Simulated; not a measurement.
**InTe (Fm-3m): a single-point run**

The task is a single-point run on InTe (Fm-3m). The structure is shown as the input types it.

Method: DFT PBE, scalar-relativistic, plane waves, PAW.

2 further runs of the same task are left out: 1 that didn't finish, 1 set aside as unsound or not needed.

## 1. The starting structure

The structure is cubic, space group Fm-3m (No. 225). Conventional cell: a = 6.283 Å, b = 6.283 Å, c = 6.283 Å, α = 90.00°, β = 90.00°, γ = 90.00°. Around In (site symmetry m-3m) lie 6 Te at 3.14 Å. Te (site symmetry m-3m) has 6 In at 3.14 Å as nearest neighbours.

As a file:

```cif
data_structure
_symmetry_space_group_name_H-M 'Fm-3m'
_symmetry_Int_Tables_number 225
_cell_length_a 6.2828
_cell_length_b 6.2828
_cell_length_c 6.2828
_cell_angle_alpha 90.000
_cell_angle_beta 90.000
_cell_angle_gamma 90.000
_cell_volume 248.00
loop_
_atom_site_label
_atom_site_type_symbol
_atom_site_symmetry_multiplicity
_atom_site_Wyckoff_symbol
_atom_site_fract_x
_atom_site_fract_y
_atom_site_fract_z
_atom_site_occupancy
In1 In 4 a 0.00000 0.00000 0.00000 1
Te1 Te 4 b 0.50000 0.00000 0.00000 1
```

## 2. The calculation

input.yaml

```yaml
crystal:
  lattice:
    - [0.0, 3.1413913789, 3.1413913789]
    - [3.1413913789, 0.0, 3.1413913789]
    - [3.1413913789, 3.1413913789, 0.0]
  atoms:
    - { symbol: In, position: [0.0, 0.0, 0.0] }
    - { symbol: Te, position: [0.5, 0.5, 0.5] }
basis:
  ecutwfc: 420
  ecutrho_ratio: 1
kpoints:
  mp_grid: { grid: [10, 10, 10] }
hamiltonian:
  xc: pbe
scf:
  occupations: { method: gaussian, width: 0.05 }
  max_iter: 60
output:
  forces: true
  stress: true
```

Run with:

```sh
> dft run input.yaml --threads 4 --pin off --max-ram 7168MiB --backend cpu --events-out ev --progress --plain --runs-dir out
```

The log of the run (excerpt; [...] marks lines left out):

```text
Warning: basis.ecutrho_ratio = 1 (ecutrho = 420 eV) is below the records' recommended 1680 eV
settings of this run that can trade accuracy for cost: basis.ecutrho_ratio < 4. Do not mix this run's numbers with those of runs without the same settings; the input reference describes each key
Warning: RAYON_NUM_THREADS=4 ignored (pool sized by the plan → 4); use --threads N
[...]
Pseudopotentials: kind: paw
Pseudopotential: In, paw, valence charge 13, recommended cutoff 420 eV (normal), In.paw
Pseudopotential: Te, paw, valence charge 16, recommended cutoff 420 eV (normal), Te.paw
Functional definition: PBE
[...]
Crystal: 2 atoms, lattice volume = 62.001 Å³
Basis set: ecut = 420 eV, 1243 PW (Γ), exchange–correlation on 48×48×48 points (8 copies of the dense FFT grid, shifted against one another)
Bands: 19, of which v1, the nominal top of the filled ones, is band 15 counted from 1 (14 counted from 0)
Symmetry: 48 space group operations
Space group: Fm-3m (ITA 225), of the structure as read, at distance tolerance 4.0e-5 Å
k-points: 47 of 1000
[...]
SCF iter   1: F=—  HF=-12578.562265 eV  |F-HF|=—  |Δ(HF+E_count)|=         —  Δρ=8.99e-4  dr2=4.69e-4  ethr=1.77e-3  ⟨swp⟩=6.3  Hψ=4698  notcnv=0
[...]
SCF iter   6: F=-12578.561218 eV  HF=-12578.561218 eV  |F-HF|=7.49e-8  |Δ(HF+E_count)|=   2.59e-7  Δρ=1.28e-5  dr2=7.54e-8  ethr=3.45e-10  ⟨swp⟩=3.3  Hψ=3696  notcnv=0
[...]
SCF converged after 6 iterations
Free energy (F): -12578.561218 eV
[...]
E sigma→0 (E₀):  -12578.560542 eV
Entropy (-TS):   -0.001351 eV (-0.676 meV/atom)
Fermi energy:    8.980188 eV
[...]
--- Forces (eV/Å), atoms counted from 1 ---
  atom   1  In    -0.00000000    -0.00000000     0.00000000
  atom   2  Te     0.00000000     0.00000000     0.00000000
[...]
--- Stress (GPa, compression-positive) ---
        0.144072      -0.000000       0.000000
        0.000000       0.144072       0.000000
        0.000000      -0.000000       0.144072
  P = ⅓ Tr σ = 0.1441 GPa (1.441 kbar)
settings of this run that can trade accuracy for cost: basis.ecutrho_ratio < 4. Do not mix this run's numbers with those of runs without the same settings; the input reference describes each key
```

Run time: 1.2 s. Hardware: 4 threads of Arm Neoverse V2, shared host; peak memory 0.38 GiB.

## 3. A second look at the input

The program finished normally, with warnings (cutoff below recommended). Its log warns: «basis.ecutrho_ratio = 1 (ecutrho = 420 eV) is below the records' recommended 1680 eV»

Look at the input: basis.ecutrho_ratio is 1. The grid or cutoff for the density and potential is too coarse for the wavefunction basis: a density holds Fourier components up to twice the waves' wavevector.

Run again and compare: set basis.ecutrho_ratio to 4.

## 4. Second run, to compare

Other changes include scf.max_iter, output requests.

Changes to input.yaml since step 2:

```diff
@@ -10,3 +10,3 @@
   ecutwfc: 420
-  ecutrho_ratio: 1
+  ecutrho_ratio: 4
 kpoints:
@@ -17,3 +17,2 @@
   occupations: { method: gaussian, width: 0.05 }
-  max_iter: 60
 output:
@@ -21 +20,2 @@
   stress: true
+  eigenvalues: true
```

Run with:

```sh
> dft run input.yaml --threads 4 --pin off --max-ram 7168MiB --backend cpu --events-out ev --progress --plain --runs-dir out
```

The main lines of its log:

```text
[...]
Basis set: ecut = 420 eV, 1243 PW (Γ), exchange–correlation on 60×60×60 points (8 copies of the dense FFT grid, shifted against one another)
[...]
k-points: 47 of 1000
[...]
SCF iter   1: F=—  HF=-12578.404121 eV  |F-HF|=—  |Δ(HF+E_count)|=         —  Δρ=1.08e-3  dr2=1.17e-3  ethr=1.77e-3  ⟨swp⟩=6.3  Hψ=4689  notcnv=0
preconditioner: auto → LDOS  [insulator: Δε(μ)=0.050 eV  Ē_g=14.157 eV  σ=0.050 eV  W_gap=0.51  n_scr=14 (ndim 8)  ℏωp=20.6 eV  f_vac=0.012  D(μ)=1.05/eV (n_scr^D=8)  ε∞_Penn≈3.1  β→1.0]
SCF iter   2: F=—  HF=-12578.402592 eV  |F-HF|=—  |Δ(HF+E_count)|=   1.53e-3  Δρ=7.39e-4  dr2=2.70e-4  ethr=4.04e-6  ⟨swp⟩=2.2  Hψ=2022  notcnv=0  defer=1
[...]
SCF iter   5: F=—  HF=-12578.402472 eV  |F-HF|=—  |Δ(HF+E_count)|=   1.39e-6  Δρ=1.48e-5  dr2=1.80e-7  ethr=5.69e-9  ⟨swp⟩=2.0  Hψ=1559  notcnv=0  defer=1
SCF iter   6: F=-12578.402472 eV  HF=-12578.402472 eV  |F-HF|=2.27e-8  |Δ(HF+E_count)|=   7.61e-8  Δρ=7.33e-6  dr2=2.42e-8  ethr=3.45e-10  ⟨swp⟩=7.3  Hψ=4276  notcnv=0
[...]
SCF converged after 6 iterations
Free energy (F): -12578.402472 eV
[...]
E sigma→0 (E₀):  -12578.401798 eV
[...]
Fermi energy:    8.961176 eV
[...]
  P = ⅓ Tr σ = 0.0450 GPa (0.450 kbar)
[...]
```

Run time: 0.9 s. Hardware: 4 threads of Arm Neoverse V2, shared host; peak memory 0.38 GiB.

```tsv
run	ending	energy change	pressure (GPa)	gap (eV)	force (eV/Å)	cycles	time
first try	converged	-79.4 meV/atom	0.1	0.00	0.00	6	1.2 s
second try	converged	0	0.0	0.00	0.00	6	0.9 s
```

## 5. Summary of results

| quantity | value |
| --- | --- |
| first try | converged, 6 SCF cycles |
| fault in the input | density grid too coarse |
| second try | converged, 6 SCF cycles |
| energy (zero set by the potentials) | -12578.4025 eV |
| pressure | 0.04 GPa |
| gap on the mesh | none (metal on this mesh) |
| largest force | 0.000 eV/Å |

What this shows: Both runs converge, but the first lies -79.4 meV/atom from the second. The second, on usual settings, is the one to trust of the two, though its own convergence isn't tested here.
